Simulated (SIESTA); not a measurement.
CsAu:

```xyz
2
Lattice="4.2580 0.0000 0.0000 0.0000 4.2580 0.0000 0.0000 0.0000 4.2580" Properties=species:S:1:pos:R:3 pbc="T T T"
Au    0.0000    0.0000    0.0000
Cs    2.1290    2.1290    2.1290
```

Base run:

* Program: SIESTA 5.4.2
* Functional: LDA
* Potentials or basis: PseudoDojo 0.4 standard (LDA files)
* Basis: DZP (energy shift 0.003 Ry; two zetas on semicore shells; d shell added on Cs)
* Grid cutoff: 800 Ry
* Energy shift: 0.003 Ry
* k mesh: 6 × 6 × 6
* Occupations: fermi-dirac, width 0.05 eV
* Spin: no spin polarisation

Its results: band gap on the k mesh 0.70 eV, indirect (least direct gap 1.38 eV); pressure -3.7 GPa.

**Question.** The run is repeated on the same cell with these changes: functional from LDA to PBEsol; potentials or basis from PseudoDojo 0.4 standard (LDA files) to PseudoDojo 0.4 standard (PBEsol files). What comes out?

**Answer.** Band gap on the k mesh 0.68 eV, indirect (least direct gap 1.33 eV); pressure -2.4 GPa.

Caveats: short orbitals over semicore shells can move pressures by several GPa; spin-orbit coupling is left out, which moves the levels of the heavy elements; the basis of atomic orbitals isn't converged, which shifts pressures, moduli and gaps.

Not every run made on this cell is shown here.

Wall times with 2 atoms in the input: LDA band structure, 57 s on one thread of Arm Neoverse V1; PBEsol band structure, 2.1 min on one thread of Intel Xeon at 2.5 GHz (Skylake/Cascade Lake). Launch command of the longer: `siesta CsAu.fdf > CsAu.out 2>&1`. Each time covers all that its run computed. The hosts were shared with other jobs.
